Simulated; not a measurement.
Input and command of a plane-wave DFT calculation:

```yaml
crystal:
  lattice:
    - [3.2255188517, 0.0, 0.0]
    - [0.0, 3.2255188517, 0.0]
    - [0.0, 0.0, 7.3975222431]
  atoms:
    - { symbol: Hf, position: [0.0, 0.5, 0.2604079524] }
    - { symbol: Hf, position: [0.5, 0.0, 0.7395920476] }
    - { symbol: Si, position: [0.0, 0.0, 0.0] }
    - { symbol: Si, position: [0.5, 0.5, 0.0] }
    - { symbol: Se, position: [0.0, 0.5, 0.6127446785] }
    - { symbol: Se, position: [0.5, 0.0, 0.3872553215] }
basis:
  ecutwfc: 420
kpoints:
  mp_grid: { grid: [12, 12, 6] }
hamiltonian:
  xc: pbesol
scf:
  occupations: { method: gaussian, width: 0.1 }
output:
  forces: true
  stress: true
  eigenvalues: true
relax:
  adjacent_minimum: "off"
  f_tol: 0.008
  max_steps: 50
  cell: { stress_tol: 0.08, p_target: 90.0 }
```

```bash
dft run input.yaml --threads 1 --pin off --max-ram 2560MiB --backend cpu --events-out ev --progress --plain --runs-dir out
```

Processor: Arm Neoverse V1, 1 thread, on a host shared with other jobs.

**Question.** How long does it run, and how much memory does it take?

**Answer.** About 3.6 min on 1 thread of Arm Neoverse V1, with other jobs on the host, peak memory 0.63 GiB. It solves 56 bands at 112 k points (the mesh reduced by symmetry) with about 1481 plane waves (on the last cell), in 45 SCF iterations over 6 ionic steps.
